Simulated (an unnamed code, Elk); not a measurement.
RbBr: levels with and without spin–orbit coupling

```yaml
crystal:
  lattice:
    - [0.00000, 3.42750, 3.42750]
    - [3.42750, 0.00000, 3.42750]
    - [3.42750, 3.42750, 0.00000]
  atoms:
    - { symbol: Rb, position: [0.00000, 0.00000, 0.00000] }
    - { symbol: Br, position: [0.50000, 0.50000, 0.50000] }
```

Atoms are numbered in the order listed.

Conventional cell: a = 6.855 Å, b = 6.855 Å, c = 6.855 Å, α = 90.00°, β = 90.00°, γ = 90.00°. Rb (atom 1) has 6 Br at 3.43 Å as nearest neighbours. Br (atom 2) is surrounded by 6 Rb at 3.43 Å.

The cell is COD entry 1010048, as deposited and not checked against the literature; nothing was relaxed. It is an old determination, and later ones may differ.

Methods: DFT, PBE, all-electron APW+lo, Dirac cores, scalar-relativistic bands (Elk 11.2.3 with local patches); DFT, PBE, all-electron APW+lo, Dirac cores, scalar-relativistic bands with second-variational spin-orbit coupling (Elk 11.2.3 with local patches).

Numerical set-up: a Γ-centred 7×7×7 k mesh, Fermi–Dirac smearing of 0.0136 eV, R·Kmax = 8 on the mean sphere radius, lmax = 10, no spin polarisation; local orbitals for empty d or f shells were added to the species files; the unnamed code's LAPW agrees with Elk's plain run of this crystal within 0.15 eV in the gap (where the two part, Elk's levels and gaps are left out).

Levels between -4 and 3 eV, each run counted from its own valence-band top. Scalar levels are listed once for both spins; with the coupling every spinor state is counted. Levels near the edges of the range can cross them.

Q: At Γ (0.000, 0.000, 0.000) the scalar-relativistic levels are 0.00 (×3). What are they with spin–orbit coupling?

A: -0.48 (×2), 0.00 (×4).

Q: At L (0.500, 0.500, 0.500) the scalar-relativistic levels are -0.98, -0.35 (×2). What are they with spin–orbit coupling?

A: -1.20 (×2), -0.60 (×2), -0.37 (×2).

Q: At W (0.500, 0.250, 0.750) the scalar-relativistic levels are -0.49, -0.34 (×2). What are they with spin–orbit coupling?

A: -0.83 (×2), -0.44 (×2), -0.39 (×2).

Q: Without the coupling the gap is 4.38 eV, direct at Γ. And with it?

A: 4.22 eV, direct at Γ.

Wall times with 2 atoms in the input: unnamed code, 5.3 s on one thread (processor not recorded). Each time covers all that its run computed. Some hosts were shared, so the times are rough. The unnamed code was a development build.
